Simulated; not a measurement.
**NbTe2: straining the crystal, equal strain of all cell vectors**

The task here is to estimate one member of a computed series from the others.

Method: DFT PBE, scalar-relativistic, plane waves, PAW.

2 further runs of the same task are left out: 2 set aside as unsound or not needed.

## The system as given

Symmetry: P-3m1, No. 164, trigonal system. Conventional cell: a = 3.684 Å, b = 3.684 Å, c = 7.310 Å, α = 90.00°, β = 90.00°, γ = 120.00°. Nb (site symmetry -3m) is surrounded by 6 Te at 2.81 Å. Around Te (site symmetry 3m) lie 3 Nb at 2.81 Å.

As a file:

```xyz
3
Lattice="3.6841 0.0000 0.0000 -1.8420 3.1905 0.0000 0.0000 0.0000 7.3101" Properties=species:S:1:pos:R:3 pbc="T T T"
Nb    0.0000    0.0000    0.0000
Te    1.8420    1.0635    5.4677
Te    0.0000    2.1270    1.8424
```

It goes back to an entry of the Materials Project, which need not be the stable form.

This cell was relaxed beforehand with the same method: volume 28.64 Å³/atom, gap on the mesh none (metal).

The first run:

The input, input.yaml:

```yaml
crystal:
  lattice:
    - [3.6840759391, 0.0, 0.0]
    - [-1.8420379695, 3.1905033527, 0.0]
    - [0.0, 0.0, 7.3100920677]
  atoms:
    - { symbol: Nb, position: [0.0, 0.0, 0.0] }
    - { symbol: Te, position: [0.6666666667, 0.3333333333, 0.7479686321] }
    - { symbol: Te, position: [0.3333333333, 0.6666666667, 0.2520313679] }
basis:
  ecutwfc: 420
kpoints:
  mp_grid: { grid: [15, 15, 6] }
hamiltonian:
  xc: pbe
scf:
  occupations: { method: gaussian, width: 0.1 }
output:
  forces: true
  stress: true
  eigenvalues: true
```

Started as:

```
$ dft run input.yaml --threads 1 --pin off --max-ram 1331MiB --backend cpu --events-out ev --progress --plain --runs-dir out
```

Among the steps run: Zero strain; Strain -1.5 %; Strain +1.5 %; The cell strained by -3.0 %; The cell strained by +3.0 %; Strain -4.5 %; The cell strained by +4.5 %.

One table of the session follows, with a row left open; its other results are not shown here.

Lengths are those of the vectors of the cell that was run; stresses in GPa:

```
strain (%)  ΔE (meV/atom)  a (Å)  b (Å)  c (Å)
      -4.5           56.9  3.518  3.518  6.981
      -3.0           23.6  3.574  3.574  7.091
      -1.5            5.5  3.629  3.629  7.200
      +0.0            0.0  3.684  3.684  7.310
      +1.5            4.9  3.739  3.739  7.420
      +3.0              ?      ?      ?      ?
      +4.5           38.6  3.850  3.850  7.639
```

Estimate the missing values for strain (%) = +3.0.

Worked estimate for «ΔE (meV/atom)». A straight line through the neighbours (1.5, 4.9) and (4.5, 38.6) gives 4.9 + (38.6 − 4.9) × (3.0 − 1.5) / (4.5 − 1.5) = 21.8; a parabola fitted to 3 rows on both sides gives 17.8.

The run gave: ΔE (meV/atom): 18.2; a (Å): 3.795; b (Å): 3.795; c (Å): 7.529. In «ΔE (meV/atom)» the line misses by +3.6 and the parabola by -0.4.

ΔE is over the unstrained cell. Stress in GPa, positive in compression, on the Cartesian axes of the input. 

Limits of these values: Layers here are held mostly by dispersion, which this level lacks, so their spacing and the stiffness across them are unreliable there. Warnings in the runs' records: stress scf threshold loose, seeded moment not kept.

Wall time of the runs with 3 atoms in the input: PBE single point, 22 s; PBE relaxation (6 runs), 19 to 28 s each; PBE cell relaxation, 5.2 min. They ran on one thread (processor not recorded). Each time covers all that its run computed. The program was a development build.
